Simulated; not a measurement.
# Band structure of Li₃Pb

```
Li Pb
1.0
     0.00000    3.34350    3.34350
     3.34350    0.00000    3.34350
     3.34350    3.34350    0.00000
Li Pb
3 1
Direct
  0.50000 0.50000 0.50000
  0.25000 0.25000 0.25000
  0.75000 0.75000 0.75000
  0.00000 0.00000 0.00000
```

Atom numbers follow the list: Li1, Li2, Li3, Pb4.

The cell is COD entry 1523128, as deposited and not checked against the literature; nothing was relaxed.

No spin–orbit coupling, which matters for the heavy atoms here.

The calculation used an electronic-structure code, DFT, PBEsol, all-electron LAPW, scalar-relativistic.

Settings: a Γ-centred 11×11×11 k mesh, Fermi–Dirac smearing of 0.05 eV, basis error target 1 meV/atom, no spin polarisation.

Points in fractions of the reciprocal vectors of this cell: Γ (0, 0, 0), X (0.5, 0, 0.5), U (0.625, 0.25, 0.625), K (0.375, 0.375, 0.75), L (0.5, 0.5, 0.5), W (0.5, 0.25, 0.75). The path runs Γ–X–U–K–Γ–L–W–X. Energies are in eV from the Fermi level; (×n) counts levels within 4 meV of each other, which need not be degenerate by symmetry.

**Question.** List the levels at U between -8 and 2.5 eV.

**Answer.** -7.91, -2.32, -2.19, -0.89, 1.91.

**Question.** List the levels at W between -8 and 2.5 eV.

**Answer.** -7.88, -2.07 (×2), -1.73.

**Question.** List the levels at X between -8 and 2.5 eV.

**Answer.** -7.89, -2.62, -1.32 (×2), 1.08.

**Question.** What is the band gap?

**Answer.** none: with an odd electron count and no spin polarisation the bands can't all be full, a metal in this set-up (in compounds, spin order or a distortion in a larger cell can open a gap).

Run time: the run behind this (4 atoms in its input) took 12 s (wall time) on one thread of Intel Xeon 6975P-C (Granite Rapids), with a peak memory of 0.42 GiB. Launch command: `dft run input.yaml --threads 1 --pin off --max-ram 4096MiB --backend cpu --events-out ev --progress --plain --runs-dir out`. The host was shared, and the program was a development build.
